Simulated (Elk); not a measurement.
## Band structure of Ca

```
CELL_PARAMETERS angstrom
-2.09649 2.10173 2.44535
2.09649 -2.10173 2.44535
2.09649 2.10173 -2.44535
ATOMIC_POSITIONS crystal
Ca 0.50000 0.50000 0.00000
```

Structure from Materials Project entry mp-1183455 (possibly hypothetical), not relaxed further.

These are results of DFT, PBE, all-electron APW+lo, Dirac cores, scalar-relativistic bands with second-variational spin-orbit coupling in Elk 11.2.3 with local patches, not measurements.

Settings: a Γ-centred 11×11×11 k mesh, Fermi–Dirac smearing of 0.0272 eV, R·Kmax = 8 on the mean sphere radius, lmax = 10, no spin polarisation; local orbitals for empty d or f shells were added to the species files; no run of a second program bears this one out, and levels, gaps and moments can depend on Elk's basis and start; second-variational spin–orbit splittings of p shells run somewhat low.

Points in fractions of the reciprocal vectors of this cell: Γ (0, 0, 0), X (0.5, 0.5, -0.5), F2 (0.434, 0.566, -0.434), Σ0 (-0.434, 0.434, 0.434), Y0 (0.435, -0.435, 0.435), U0 (0.565, 0.435, -0.435). The path joins them by straight lines in the order Γ–X–F2–Σ0–Γ–Y0–U0–X–Γ; legs that retrace an earlier one aren't tabulated. Energies are in eV from the Fermi level.

Is there a gap?

None at this level of theory (metallic, semimetallic, or a small gap that the functional closes).

List the levels between -20 and 10 eV at the symmetry points.


Γ: -4.00 (×2), 2.15 (×2), 2.16 (×2), 2.75 (×2), 2.87 (×2), 3.57 (×2), 9.34 (×2)
X: -0.11 (×2), 0.29 (×2), 2.38 (×2), 4.00 (×2), 4.15 (×2), 4.16 (×2), 4.69 (×2), 4.75 (×2), 6.93 (×2), 9.22 (×2), 9.88 (×2)
F2: -0.01 (×2), 0.27 (×2), 2.16 (×2), 3.46 (×2), 4.06 (×2), 4.15 (×2), 4.55 (×2), 5.43 (×2), 7.17 (×2), 9.44 (×2)
Σ0: -0.01 (×2), 0.27 (×2), 2.16 (×2), 3.46 (×2), 4.06 (×2), 4.15 (×2), 4.55 (×2), 5.43 (×2), 7.17 (×2), 9.44 (×2)
Y0: -0.01 (×2), 0.27 (×2), 2.17 (×2), 3.48 (×2), 4.06 (×2), 4.13 (×2), 4.54 (×2), 5.45 (×2), 7.17 (×2), 9.46 (×2)
U0: -0.01 (×2), 0.27 (×2), 2.17 (×2), 3.48 (×2), 4.06 (×2), 4.13 (×2), 4.54 (×2), 5.45 (×2), 7.17 (×2), 9.46 (×2)

The Elk run behind this took 1.9 min on one thread of Arm Neoverse V1. The command was `OMP_NUM_THREADS=1 elk`. The host was shared with other jobs, which can slow a run.
